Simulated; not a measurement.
What moves the field gradients of LaYO3?

Cell of run 1: a computed structure from the Materials Project (it need not be an observed phase).

```
La Y O
1.0
     6.12356    0.00000    0.00000
     0.00000    8.61090    0.00000
     0.00000    0.00000    5.91593
La Y O
4 4 12
Cartesian
  2.7699 2.1527 5.8222
  0.2919 6.4582 2.8642
  5.8316 2.1527 3.0517
  3.3537 6.4582 0.0938
  0.0000 0.0000 0.0000
  3.0618 0.0000 2.9580
  3.0618 4.3054 2.9580
  0.0000 4.3054 0.0000
  1.1817 0.6107 4.0884
  1.8801 8.0002 1.1304
  4.2435 3.6947 4.7855
  4.9419 4.9162 1.8276
  4.9419 8.0002 1.8276
  4.2435 0.6107 4.7855
  1.8801 4.9162 1.1304
  1.1817 3.6947 4.0884
  0.3841 2.1527 0.7853
  2.6777 6.4582 3.7433
  3.4459 2.1527 2.1727
  5.7394 6.4582 5.1306
```

Atom numbers follow the list; atoms alike are taken as one site, whose name carries the number of the first.

All runs are DFT with the program (plane waves and PAW, scalar-relativistic unless spin–orbit coupling is named, Γ-centred meshes, Fermi–Dirac smearing where given) in this cell.

Run 1: PBE, atoms as given; 420 eV, 4×3×4 k-points, smearing 0.02 eV.
Run 2: r2SCAN, atoms as given; 500 eV, 4×3×4 k-points, smearing 0.02 eV.
Run 3: PBE, atoms as given; 300 eV, 4×3×4 k-points, smearing 0.02 eV; this cutoff lies below the one recommended for these PAW files.

```csv
run,La V_zz (η),Y V_zz (η),O17 V_zz (η)
1,-16.20 (0.59),4.36 (0.59),-0.45 (0.82)
2,?,?,?
3,-15.99 (0.60),4.26 (0.59),-0.43 (0.91)
```

V_zz in 10²¹ V/m²; 3 of the 4 sets of like atoms are followed.

(1) Estimate the row of run 2.

## Answers

(1) La: -16.51 (0.60); Y: 4.37 (0.60); O17: 0.43 (0.65). It lies nearest to run 1, from whose tensors on these sites it differs by 0.36 at most (largest principal value of the difference, on La). Taken one at a time, the functional (r2SCAN with its higher cutoff) moves the tensors on these sites by up to 0.36 (largest principal value of the change, on La), the cutoff by 0.21 (La). On some sites the largest principal value moves to another axis from run to run, and the sign of V_zz can flip with it.

Without spin–orbit coupling (the program notes it for La and Y) the gradients can shift by some per cent, and by up to a factor of two, as the program warns.

Run times: 3 timed runs behind this (inputs of 20 atoms) took 38 s to 1.8 min of wall time each, on one thread of Intel Xeon Platinum 8488C (Sapphire Rapids). Launch command: `dft run input.yaml --threads 1 --pin off --max-ram 2560MiB --backend cpu --events-out ev --progress --plain --runs-dir out`. The hosts were shared, so the times are rough. The program was a development build.
